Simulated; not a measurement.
# In2GaAs3 under changes of volume

One of the cells (27.666 Å³/atom); the others are scaled copies at fixed shape and fractional positions:

```xyz
6
Lattice="-2.1402 2.1402 9.0601 2.1402 -2.1402 9.0601 2.1402 2.1402 -9.0601" Properties=species:S:1:pos:R:3 pbc="T T T"
In    0.0000    0.0000   12.0181
In    0.0000    0.0000    6.1021
As    0.0000    2.1402    7.6924
As    0.0000    2.1402    1.3676
As    2.1402    0.0000    4.5300
Ga    0.0000    0.0000    0.0000
```

The cell comes from a database or a generator and needn't be the stable form of this composition.

* Program: an electronic-structure code
* Functional: PBE
* Potentials or basis: built-in PAW
* Cutoff: 420 eV (not typed: the program's choice for these potentials)
* k mesh: 9 × 9 × 9
* Occupations: fermi-dirac, width 0.05 eV
* Spin: no spin polarisation

```tsv
volume (Å³/atom)	energy over the lowest point (meV/atom)	pressure (GPa)	largest force (eV/Å)
26.006	16.16	3.5	0.089
26.559	6.48	2.1	0.065
27.112	1.26	0.9	0.047
27.666	0.00	-0.2	0.045
28.219	2.27	-1.1	0.043
28.772	?	?	?
29.326	15.90	-2.8	0.039
```

**Question.** What does the run at 28.772 Å³/atom give?

**Answer.** Energy over the lowest point 7.69 meV/atom; pressure -2.0 GPa; largest force 0.041 eV/Å.

Worked out: A Birch-Murnaghan fit of order 3 (a polynomial in V^(-2/3)) to the other rows has its minimum at 27.58 Å³/atom with B0 = V·E''(V) = 52 GPa and B' = 4.8 at fixed shape and positions, which overstates the stiffness. It gives 7.68 meV/atom at 28.772 Å³/atom, against the run's 7.69, and -dE/dV = -2.0 GPa, against -2.0.

Energies are extrapolated to zero smearing.

Run times: 7 timed runs behind this (PBE single point; inputs of 6 atoms) took 22 to 24 s of wall time each (median 23 s), on 2 threads of AMD EPYC 7B13 (Zen 3). Launch command: `dft run input.yaml --threads 2 --pin off --max-ram 5120MiB --backend cpu --events-out ev --progress --plain --runs-dir out`. The hosts were shared, and the program was a development build.
